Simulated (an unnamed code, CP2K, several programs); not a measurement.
Energy against volume for Al4C3 (R-3m) from a database of computed structures, at fixed shape and fractional coordinates, computed by several methods (PBE and r2SCAN, where shown, with plane waves in the unnamed code); the cell shown is that of r2SCAN. With free coordinates or axes held, a curve is too stiff, and on another method's shape its minimum isn't the method's own volume. Space group R-3m (No. 166), trigonal; conventional cell a = 3.337 Å, c = 24.947 Å, 11.46 Å³ an atom. Al is surrounded by 4 C at 1.96–2.16 Å; Al is surrounded by 4 C at 1.91–2.17 Å; C is surrounded by 5 Al at 1.91–2.16 Å; C is surrounded by 6 Al at 2.17 Å. No spin polarisation and no zero-point or thermal motion. Energies count from each curve's lowest point; fits are third-order Birch-Murnaghan.

```cif
data_structure
_symmetry_space_group_name_H-M 'R-3m:H'
_symmetry_Int_Tables_number 166
_cell_length_a 3.3370
_cell_length_b 3.3370
_cell_length_c 24.9466
_cell_angle_alpha 90.000
_cell_angle_beta 90.000
_cell_angle_gamma 120.000
_cell_volume 240.58
loop_
_atom_site_label
_atom_site_type_symbol
_atom_site_symmetry_multiplicity
_atom_site_Wyckoff_symbol
_atom_site_fract_x
_atom_site_fract_y
_atom_site_fract_z
_atom_site_occupancy
Al1 Al 6 c 0.66667 0.33333 0.20322 1
Al2 Al 6 c 0.66667 0.33333 0.03985 1
C1 C 6 c 0.66667 0.33333 0.11658 1
C2 C 3 a 0.00000 0.00000 0.00000 1
```

r2SCAN, on the shape of its own relaxed cell:
```csv
V (Å³/atom),E (meV/atom)
10.769,24.49
11.113,5.83
11.456,0.00
11.800,5.25
12.144,20.09
```
V₀ = 11.46 Å³ an atom and B₀ = 172 GPa.

light PBE (260 eV, its own mesh), on the shape of the cell shown:

| V (Å³/atom) | E (meV/atom) |
| --- | --- |
| 10.540 | 71.36 |
| 10.998 | 20.90 |
| 11.456 | 0.68 |
| 11.914 | 0.00 |
| 12.373 | 16.66 |
| 12.831 | 46.88 |

The points scatter about a smooth fit, as a low cutoff and a light mesh can make them, so no fit is quoted.

Problem. PBE, on the shape of its own relaxed cell, gives
```
V (Å³/atom)  E (meV/atom)
     10.960         23.19
     11.310          5.51
     11.660          0.00
     12.010          4.98
     12.359         19.03
```
What equilibrium volume and bulk modulus follow?

Solution. V₀ = 11.66 Å³ an atom and B₀ = 160 GPa.

PBE/SZV (CP2K), on the shape of the cell shown:
```
V (Å³/atom)  E (meV/atom)
     10.081        236.05
     10.769         98.85
     11.456         25.24
     12.144          0.00
     12.831         11.74
```
V₀ = 12.24 Å³ an atom and B₀ = 147 GPa.

PBE/DZVP (CP2K), on the shape of the cell shown:
```csv
V (Å³/atom),E (meV/atom)
10.081,115.33
10.769,29.00
11.456,0.00
12.144,13.97
12.831,60.16
```
V₀ = 11.55 Å³ an atom and B₀ = 161 GPa.

Wall-clock times with 7 atoms in the input, where recorded: PBE single point in the unnamed code (11 runs), 0.5 to 2.6 s each; r2SCAN single point in the unnamed code (5 runs), 6.7 to 7.3 s each. They ran on 2 threads of Arm Neoverse V2. The times give a sense of scale, and aren't a controlled comparison. The hosts were shared, and the unnamed code was a development build.
